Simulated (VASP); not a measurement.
# AgRhO2: single point with RPBE

Crystal: AgRhO2.

```
Ag Rh O
1.0
     1.55922    0.90021    6.33312
    -1.55922    0.90021    6.33312
     0.00000   -1.80043    6.33312
Ag Rh O
1 1 2
Direct
  0.00000 0.00000 0.00000
  0.50000 0.50000 0.50000
  0.11303 0.11303 0.11303
  0.88697 0.88697 0.88697
```

The cell comes from a database or a generator and needn't be the stable form of this composition.

- Program: VASP 6.6.1
- Task: single point
- Functional: RPBE
- Potentials or basis: VASP PAW PBE potentials, release 64 (Ag_GW, Rh_GW, O_GW)
- Cutoff: 550 eV
- k mesh: 10 × 10 × 10
- Occupations: gaussian, width 0.02 eV
- Spin: no spin polarisation
- Further INCAR settings: ALGO = Fast; EDIFF = 1e-07

```json
{"Pressure": "1.7 GPa", "Largest force": "0.071 eV/Å", "Band gap on the k mesh": "0.47 eV, indirect (least direct gap 0.65 eV)"}
```

Forces on the atoms (eV/Å):
```
Ag   0.000  0.000  0.000
Rh   0.000  0.000  0.000
O    0.000  0.000  0.071
O    0.000  0.000 -0.071
```

Stress tensor (GPa, compression positive):
```
1.63 0.00 0.00
0.00 1.63 0.00
0.00 0.00 1.74
```

Levels at points of the mesh, in eV from the valence-band top:
| k point | band 12 | band 13 | band 14 | band 15 | band 16 | band 17 | band 18 | band 19 | band 20 |
| --- | --- | --- | --- | --- | --- | --- | --- | --- | --- |
| (0.00, 0.00, 0.00) | -2.68 | -2.68 | -1.51 | -1.51 | -0.92 | 1.28 | 2.88 | 2.88 | 5.81 |
| (0.50, 0.00, 0.00) | -2.62 | -1.39 | -1.25 | -0.70 | -0.40 | 1.98 | 2.65 | 2.74 | 5.41 |
| (0.50, 0.50, 0.00) | -2.81 | -2.23 | -0.91 | -0.70 | -0.29 | 1.93 | 2.63 | 2.78 | 5.99 |
| (0.50, 0.50, 0.50) | -2.06 | -2.06 | -1.52 | -1.52 | -0.01 | 1.99 | 2.75 | 2.75 | 4.25 |

It took 9.1 min on 1 thread of Intel(R) Xeon(R) Platinum 8488C (Sapphire Rapids) (shared host), peak memory 0.51 GiB.

Caveat: the PAW data sets were made with another functional, which shifts forces and pressure a little. A k mesh can miss the band edges.
